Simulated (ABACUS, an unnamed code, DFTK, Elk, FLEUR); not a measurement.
**KF: energy against volume and a worked fit**

It takes space group Fm-3m (No. 225, cubic). The conventional cell has a = 5.344 Å, b = 5.344 Å, c = 5.344 Å, α = 90.00°, β = 90.00°, γ = 90.00°. K (site symmetry m-3m) is surrounded by 6 F at 2.67 Å. Around F (site symmetry m-3m) lie 6 K at 2.67 Å.

The cell was scaled at fixed shape and fractions and run with FLEUR, all-electron, FLAPW; PBE, k mesh 9 × 9 × 9 on the cell of 2 atoms, fermi-dirac occupations of 0.05 eV, no spin polarisation, no spin-orbit coupling. Energies are those that the program minimises, any entropy of the smearing included.

| V (Å³/atom) | energy over the lowest row (meV/atom) |
| --- | --- |
| 17.9293 | 21.757 |
| 18.3108 | 13.559 |
| 18.6923 | 7.576 |
| 19.0738 | ? |
| 19.4552 | 0.933 |
| 19.8367 | 0.000 |
| 20.2182 | 0.448 |

Q: Fit the third-order Birch-Murnaghan form, give V0, B0 and B′, and predict the energy left open.

A: With y = (V0/V)^(2/3), E = E0 + (9 V0 B0/16) [(y - 1)³ B′ + (y - 1)² (6 - 4y)]. Least squares through the rows shown give V0 = 19.8996 Å³/atom, E0 = -0.012 meV, B0 = 29.42 GPa (1 eV/Å³ = 160.218 GPa) and B′ = 4.60, with a largest miss of 0.033 meV. At V = 19.0738 the form with these constants gives 3.393 meV; the run gave 3.407 meV an atom. Other set-ups at this level, from all their volumes (Å³/atom, GPa): ABACUS, PseudoDojo NC SR 0.4.1 PBE standard, plane waves: V0 19.860, B0 29.06; the unnamed code, unnamed-code PAW (earlier soft set): V0 19.911, B0 29.01; DFTK, PseudoDojo SR PBE 0.4.1 standard (PBE): V0 19.862, B0 29.05; Elk, all-electron APW+lo, large basis: V0 19.914, B0 29.

Wall time of the runs with 2 atoms in the input: PBE equation of state in the unnamed code, 7.3 s on one thread. Each time covers all that its run computed. The hosts were shared, so the times are rough. The unnamed code was a development build.
